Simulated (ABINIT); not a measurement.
The system is YS.

```
CELL_PARAMETERS angstrom
0.00000 2.74365 2.74365
2.74365 0.00000 2.74365
2.74365 2.74365 0.00000
ATOMIC_POSITIONS crystal
Y 0.50000 0.50000 0.50000
S 0.00000 0.00000 0.00000
```

* Program: ABINIT 10.8.3 (patched build)
* Task: single point
* Functional: PBE
* Potentials or basis: JTH PAW PBE v2.0
* Cutoff: 544 eV
* k mesh: 8 × 8 × 8
* Occupations: fermi-dirac, width 0.05 eV
* Spin: no spin polarisation

On this cell: pressure 2.2 GPa; largest force zero by symmetry; band gap on the k mesh none (metal or under the smearing width).

The same run follows on a disturbed copy (atoms moved at random, drawn with an rms of 0.05 Å):

```
Y S
1.0
     0.00000    2.74365    2.74365
     2.74365    0.00000    2.74365
     2.74365    2.74365    0.00000
Y S
1 1
Cartesian
  2.7196 2.7114 2.7405
  0.0395 -0.0153 0.0007
```

What changes?

The energy (extrapolated to zero smearing) moves by +8.3 meV/atom; pressure 2.4 GPa; largest force 0.499 eV/Å; band gap on the k mesh none (metal or under the smearing width).

Forces on the atoms (eV/Å):
```
Y    0.482  0.126  0.029
S   -0.482 -0.126 -0.029
```

Stress tensor (GPa, compression positive):
```
 2.78 -0.03 -0.01
-0.03  2.23  0.00
-0.01  0.00  2.19
```

Run times: of two timed runs behind this (PBE single point; inputs of 2 atoms), the shorter needed 13 s of wall time and the longer 91 s, on one thread of Arm Neoverse V2. Launch command: `abinit run.abi > log 2>&1`. The hosts were shared with other jobs, which can slow a run.
